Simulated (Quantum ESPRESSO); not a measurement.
Crystal: KNbO3.

```
Nb K O
1.0
     4.02918    0.00000    0.00000
     0.00000    4.02918    0.00000
     0.00000    0.00000    4.02918
Nb K O
1 1 3
Direct
  0.50000 0.50000 0.50000
  0.00000 0.00000 0.00000
  0.50000 0.50000 0.00000
  0.50000 0.00000 0.50000
  0.00000 0.50000 0.50000
```

Measurements of this composition are mostly on another form, of space group No. 38.

- Program: Quantum ESPRESSO 7.5
- Task: phonons
- Functional: PBE
- Dispersion: D3(BJ)
- Potentials or basis: PseudoDojo 0.4.1 SR PBE standard
- Cutoff: 1143 eV
- Density cutoff: 4572 eV
- k mesh: 6 × 6 × 6, shifted
- Occupations: fermi-dirac, width 0.05 eV
- Spin: no spin polarisation
- Mixing beta: 0.5
- Most SCF iterations: 120
- SCF threshold: 1e-09 Ry

The cell and the atoms were relaxed first, to 12.82 Å³/atom (a = 4.002 Å, b = 4.002 Å, c = 4.002 Å, α = 90.00°, β = 90.00°, γ = 90.00°), and the response was taken there.

The first run showed a gap, so the response started from a second, tighter run with fixed occupations.

Question: Which optical modes does the crystal have at the zone centre, and which show in infrared and Raman spectra?

Answer: The optical modes are 3T1u + T2u. Infrared active: 3T1u. None is Raman active.

Optical modes at Γ, degenerate ones joined, polar ones without the macroscopic field:
| cm⁻¹ | components | symmetry | active in | IR intensity, summed ((D/Å)²/amu) |
| --- | --- | --- | --- | --- |
| 200i | 3 | T1u | IR | 261.48 |
| 186 | 3 | T1u | IR | 5.82 |
| 248 | 3 | T2u | silent | 0.00 |
| 484 | 3 | T1u | IR | 56.02 |

Zone-centre frequencies without and with the macroscopic field along z (cm⁻¹):
```csv
,optical modes in rising order
without,200i 200i 200i 186 186 186 248 248 248 484 484 484
with the field,200i 200i 180 186 186 248 248 248 402 484 484 777
```

Caveat: some modes are imaginary.

The Quantum ESPRESSO run behind this needed 17 min (wall time) on one thread of Arm Neoverse V2. The host was shared with other jobs.
